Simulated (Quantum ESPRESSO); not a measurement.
The system is ScPt.

```xyz
2
Lattice="3.2700 0.0000 0.0000 0.0000 3.2700 0.0000 0.0000 0.0000 3.2700" Properties=species:S:1:pos:R:3 pbc="T T T"
Pt    0.0000    0.0000    0.0000
Sc    1.6350    1.6350    1.6350
```

```yaml
Program: Quantum ESPRESSO 7.5
Task: single point
Functional: PBE
Potentials_or_basis: SSSP 1.3 efficiency PBE
Cutoff: 816 eV
Density_cutoff: 5987 eV
k_mesh: 8 × 8 × 8
Occupations: fermi-dirac, width 0.05 eV
Spin: no spin polarisation
```

On this cell: pressure 4.3 GPa; largest force zero by symmetry; band gap on the k mesh none (metal or under the smearing width).

The same run follows on a disturbed copy (atoms moved at random, drawn with an rms of 0.05 Å):

```
CELL_PARAMETERS angstrom
3.27000 0.00000 0.00000
0.00000 3.27000 0.00000
0.00000 0.00000 3.27000
ATOMIC_POSITIONS crystal
Pt 0.99747 0.00068 0.00738
Sc 0.48964 0.48559 0.51863
```

Task: What changes?

Result: The energy (extrapolated to zero smearing) moves by +4.4 meV/atom; pressure 4.5 GPa; largest force 0.267 eV/Å; band gap on the k mesh none (metal or under the smearing width).

Forces in eV/Å, atoms in the order of the input:
```
Pt  -0.103 -0.198  0.148
Sc   0.103  0.198 -0.148
```

Stress tensor (GPa, compression positive):
```
 4.49  0.07 -0.05
 0.07  4.46 -0.10
-0.05 -0.10  4.48
```

Time and hardware: of two timed runs behind this (PBE single point; inputs of 2 atoms), the shorter took 21 s of wall time and the longer 2.1 min, on one thread of Arm Neoverse V1. Launch command: `OMP_NUM_THREADS=1 pw.x -in pw.in > pw.out`. The hosts were shared, so the times are rough.
